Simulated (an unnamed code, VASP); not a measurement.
## Cr in VASP and in the unnamed code

```xyz
1
Lattice="-1.3699 1.3699 1.4420 1.3699 -1.3699 1.4420 1.3699 1.3699 -1.4420" Properties=species:S:1:pos:R:3 pbc="T T T"
Cr    0.0000    0.0000    0.0000
```

Change from the starting cell: strain -0.050 along x and y, +0.000 along z, atoms carried along.

Alike in both runs: task single point; functional PBEsol; k mesh 24 × 24 × 24; occupations gaussian, width 0.15 eV; no spin polarisation.

|  | VASP | unnamed code |
| --- | --- | --- |
| version | VASP 6.6.1 | unnamed code |
| potentials or method | VASP PAW PBE potentials, release 64 (Cr_pv) | scalar-relativistic, plane waves, PAW |
| plane-wave cutoff (eV) | 520 | 420 |
| valence electrons in the cell | 12 | 14 |

The unnamed code gave:

| Property | Result |
| --- | --- |
| gap on the k mesh at the Fermi level (eV) | none |
| pressure (GPa) | 9.3 |
| largest component of the traceless stress (GPa) | 13.37 |

Problem. Which values does VASP return?

Solution. gap on the k mesh at the Fermi level (eV): none; pressure (GPa): 8.7; largest component of the traceless stress (GPa): 13.29.

A gap of «none» marks a metal or a gap that the smearing closes. The two sets of potentials don't hold the same shells in valence.

Caveats: the PAW data sets were made with another functional, which shifts forces and pressure a little (VASP); the run has no spin polarisation. Spin polarisation is off, so any magnetic state and its effect on volume and gap are missing.

Run times:

|  | VASP | unnamed code |
| --- | --- | --- |
| wall time | not given | 7.9 s |
| run on | 1 core | 1 thread |
| processor | Intel Xeon Platinum 8488C (Sapphire Rapids) | Arm Neoverse V1 |
| launch command | `mpirun -np 1 vasp_std > vasp.out` | `dft run input.yaml --threads 1 --pin off --max-ram 2560MiB --backend cpu --events-out ev --progress --plain --runs-dir out` |

Each run was timed once on a host shared with other jobs, which can slow it. A run may also have computed things that aren't shown. The unnamed code was a development build.
